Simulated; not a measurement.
# YSn$_{3}$: what symmetry allows forces and stress to be

```xyz
4
Lattice="0.0000 3.8208 3.8208 3.8208 0.0000 3.8208 3.8208 3.8208 0.0000" Properties=species:S:1:pos:R:3 pbc="T T T"
Y     0.0000    0.0000    0.0000
Sn    3.8208    3.8208    3.8208
Sn    1.9104    1.9104    1.9104
Sn    5.7312    5.7312    5.8212
```

These are results of DFT PBE, scalar-relativistic, plane waves, PAW, not measurements.

Cutoff 420 eV; k points 8×8×8 on the computed 4-atom cell (Γ-centred); Gaussian smearing, width 0.10 eV; no spin polarisation.

This distorted cell has space group Imm2, with 4 operations.

Q: Without a calculation: in which directions can each atom feel a force?

A: A force must be left unchanged by every operation that keeps its atom in place, so it lies in the space that those operations leave fixed. Atoms that the group maps onto each other feel forces of one size.
```csv
atom,site symmetry,operations at the site,equivalent to atom,allowed force (Cartesian)
Y1,mm2,4,1,"along (0.00, 0.00, 1.00)"
Sn2,mm2,4,2,"along (0.00, 0.00, 1.00)"
Sn3,mm2,4,3,"along (0.00, 0.00, 1.00)"
Sn4,mm2,4,4,"along (0.00, 0.00, 1.00)"
```

That leaves 4 independent force components of 12, tied by 1 condition that the forces sum to zero, so 3 remain. A relaxation in this cell that keeps the symmetry moves the atoms in these directions alone.

Q: And the stress tensor?

A: It must be invariant under the point group, which leaves 3 independent components: yz, xz vanish; xx = yy.

Q: Do the computed values obey this?

A: Yes. Forces (eV/Å):
```
Y1   0.000  0.000  0.090
Sn2  0.000  0.000  0.075
Sn3  0.000  0.000  0.039
Sn4  0.000  0.000 -0.205
```

Stress (GPa, compression positive, xx yy zz yz xz xy): 0.29 0.29 0.19 0.00 0.00 0.11. The program imposes the same operations on density, forces and stress, so this confirms the analysis and is no independent test of the calculation.

Cost: the PBE single point behind this (4 atoms in its input) took 47 s (wall time) on one thread (processor not recorded). Launch command: `dft run input.yaml --threads 1 --pin off --max-ram 1331MiB --backend cpu --events-out ev --progress --plain --runs-dir out`. The program was a development build.
